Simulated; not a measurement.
Debugging a frozen displacement of one atom of PbSe2, space group I4/mcm (the DFT code, driven from Python).

`pbse2.xyz`
```text
6
Lattice="-3.23863296 3.23863296 3.90219629 3.23863296 -3.23863296 3.90219629 3.23863296 3.23863296 -3.90219629" Properties=species:S:1:pos:R:3 pbc="T T T"
Pb    0.00000000    0.00000000    1.95109815
Pb    0.00000000    0.00000000    5.85329444
Se    0.84085755    4.07949044    0.00000000
Se    2.39777541   -0.84085748    3.90219629
Se    0.84085755    2.39777541    3.90219629
Se    2.39777541    0.84085755    0.00000000
```

`run_push.py`:
```python
"""Frozen displacement of one atom in PbSe2."""

import logging
import sys
import warnings

import dft as az
import numpy as np

logging.basicConfig(stream=sys.stdout, format="[%(levelname)s] %(message)s")
log = logging.getLogger("run")
log.setLevel(logging.INFO)

XC = "PBEsol"
SMEARING = "fixed"

warnings.simplefilter("ignore", az.DeckWarning)

xtal = az.Crystal.from_extxyz("pbse2.xyz")

inverse = np.linalg.inv(np.array(xtal.lattice.vectors))
home = np.array(xtal.sites[4].position)
values = np.linspace(-0.1, 0.1, 5)
energies, pulls = [], []
for shift in values:
    moved = xtal.move(4, to=home + shift * inverse[0])
    job = moved.calculation()
    job = job.pseudopotentials("paw").functional(XC)
    job = job.kpoints(4)
    job = job.occupations(SMEARING)
    job = job.forces()
    report = job.run(threads=1).report
    energies.append(report["free_energy_ev"])
    pulls.append(report["forces_ev_ang"][4][0])

# the force is minus the slope of the free energy
log.info("shift (A)   dE (eV)   force along x (eV/A)")
for shift, e, f in zip(values, energies, pulls):
    log.info(f"{shift:8.3f} {e - energies[2]:10.5f} {f:12.4f}")
log.info(f"stiffness from energies {2 * np.polyfit(values, energies, 2)[0]:.3f}, from forces {-np.polyfit(values, pulls, 1)[0]:.3f} eV/A^2")
```

```console
$ python run_push.py
RunWarning: iter 1: σ=0 fill of 46 bands saw a band overlap (occupied 9.0060 eV > unoccupied 8.6201 eV) — on an unconverged iterate often a transient of an unconverged empty band; one that stands at the close is told there (band_overlap_at_count); if the run [...]
RunWarning: the bands overlap at the fill by count (46 filled at each k-point of a channel): the highest filled level, 8.983788 eV at k-index 23, stands 0.3894 eV over the lowest empty one, 8.594409 eV at k-index 22, so that a fill of the lowest levels lies [...]
[INFO] shift (A)   dE (eV)   force along x (eV/A)
[INFO]   -0.100    0.04304       0.7669
[INFO]   -0.050    0.01335       0.4256
[INFO]    0.000    0.00000       0.1129
[INFO]    0.050    0.00159      -0.1719
[INFO]    0.100    0.01674      -0.4297
[INFO] stiffness from energies 5.978, from forces 5.981 eV/A^2
```
(Warnings from the package without file and line, shortened, repeats left out.)

The script ran to its end, but the result can't be trusted. Why?

The fault: fixed occupations, though the bands overlap at this level of theory. Mended:

The script, `run_push.py`:
```python
"""Frozen displacement of one atom in PbSe2."""

import logging
import sys
import warnings

import dft as az
import numpy as np

logging.basicConfig(stream=sys.stdout, format="[%(levelname)s] %(message)s")
log = logging.getLogger("run")
log.setLevel(logging.INFO)

XC = "PBEsol"
SMEARING = "fermi_dirac"
SMEARING_WIDTH = 0.05

warnings.simplefilter("ignore", az.DeckWarning)

xtal = az.Crystal.from_extxyz("pbse2.xyz")

inverse = np.linalg.inv(np.array(xtal.lattice.vectors))
home = np.array(xtal.sites[4].position)
values = np.linspace(-0.1, 0.1, 5)
energies, pulls = [], []
for shift in values:
    moved = xtal.move(4, to=home + shift * inverse[0])
    job = moved.calculation()
    job = job.pseudopotentials("paw").functional(XC)
    job = job.kpoints(4)
    job = job.occupations(SMEARING, width=SMEARING_WIDTH)
    job = job.forces()
    report = job.run(threads=1).report
    energies.append(report["free_energy_ev"])
    pulls.append(report["forces_ev_ang"][4][0])

# the force is minus the slope of the free energy
log.info("shift (A)   dE (eV)   force along x (eV/A)")
for shift, e, f in zip(values, energies, pulls):
    log.info(f"{shift:8.3f} {e - energies[2]:10.5f} {f:12.4f}")
log.info(f"stiffness from energies {2 * np.polyfit(values, energies, 2)[0]:.3f}, from forces {-np.polyfit(values, pulls, 1)[0]:.3f} eV/A^2")
```

With that change:

```console
$ python run_push.py
[INFO] shift (A)   dE (eV)   force along x (eV/A)
[INFO]   -0.100    0.04448       0.7819
[INFO]   -0.050    0.01404       0.4400
[INFO]    0.000    0.00000       0.1264
[INFO]    0.050    0.00093      -0.1592
[INFO]    0.100    0.01546      -0.4174
[INFO] stiffness from energies 5.994, from forces 5.996 eV/A^2
```

For a metal this k-point mesh is coarse: on a finer one energies can move by several to tens of meV an atom and pressures by half a GPa or more, differences at one mesh by less. In a metal a curvature from energy changes of a few meV or less hangs on mesh and smearing, in size and even in sign. Spin-orbit coupling, which matters for elements this heavy, is left out. The structure comes from a database of computed cells and needn't be a stable or known phase. All periodic images of the atom move with it, so the curvature is one diagonal element of the zone-centre force constants and no normal mode; a positive value doesn't exclude soft modes in which several atoms move. Run time: 26 s on 1 thread of AMD EPYC 9R45 96-Core Processor (Zen 5), with other jobs on the host, peak memory 0.57 GiB.
